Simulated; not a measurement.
LuAs:

```xyz
2
Lattice="0.0000 2.8382 2.8382 2.8382 0.0000 2.8382 2.8382 2.8382 0.0000" Properties=species:S:1:pos:R:3 pbc="T T T"
Lu    2.8382    2.8382    2.8382
As    0.0000    0.0000    0.0000
```

The cell is a database's computed one.

Base run:

- Program: an electronic-structure code
- Functional: LDA
- Potentials or basis: all-electron LAPW, scalar-relativistic
- Cutoff: 244 eV (chosen from the basis error)
- Basis error allowed: 0.001 eV/atom
- k mesh: 8 × 8 × 8
- Occupations: fermi-dirac, width 0.05 eV
- Spin: no spin polarisation

Its results: pressure -5.5 GPa.

Q: The run is repeated on the same cell with these changes: functional from LDA to BLYP. What comes out?

A: Pressure 4.7 GPa.

BLYP binds less tightly than LDA, so the same cell stands under more pressure.

Time and hardware: of two timed runs behind this, the shorter took 18 s of wall time and the longer 20 s, on one thread of Arm Neoverse V1 or Intel Xeon Platinum 8259CL (Skylake/Cascade Lake). Shared hosts; development build.
